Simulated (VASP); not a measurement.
LuSe under changes of volume

One of the cells (22.104 Å³/atom); the others are scaled copies at fixed shape and fractional positions:

```
CELL_PARAMETERS angstrom
0.00000 2.80646 2.80646
2.80646 0.00000 2.80646
2.80646 2.80646 0.00000
ATOMIC_POSITIONS crystal
Lu 0.00000 0.00000 0.00000
Se 0.50000 0.50000 0.50000
```

```yaml
Program: VASP 6.6.1
Functional: PBE
Potentials_or_basis: VASP PAW PBE potentials, release 64 (Lu, Se)
Cutoff: 520 eV
k_mesh: 8 × 8 × 8
Occupations: fermi-dirac, width 0.05 eV
Spin: no spin polarisation
```

| volume (Å³/atom) | energy over the lowest point (meV/atom) | pressure (GPa) |
| --- | --- | --- |
| 20.371 | ? | ? |
| 20.804 | 40.07 | 7.9 |
| 21.238 | 21.71 | 5.6 |
| 22.104 | 2.24 | 1.7 |
| 22.538 | 0.00 | 0.0 |
| 22.971 | 1.94 | -1.5 |

Task: What does the run at 20.371 Å³/atom give?

Result: Energy over the lowest point 65.03 meV/atom; pressure 10.5 GPa.

Worked out: A Birch-Murnaghan fit of order 3 (a polynomial in V^(-2/3)) to the other rows has its minimum at 22.55 Å³/atom with B0 = V·E''(V) = 82 GPa and B' = 4.8. It gives 65.08 meV/atom at 20.371 Å³/atom, against the run's 65.03, and -dE/dV = 10.6 GPa, against 10.5.

Energies are extrapolated to zero smearing.

Timing: 6 timed runs behind this (PBE equation of state; inputs of 2 atoms) took 30 to 36 s of wall time each (median 33 s), on one MPI rank of Intel Xeon Platinum 8488C (Sapphire Rapids). Launch command: `mpirun -np 1 vasp_std > vasp.out`. The hosts were shared, so the times are rough.
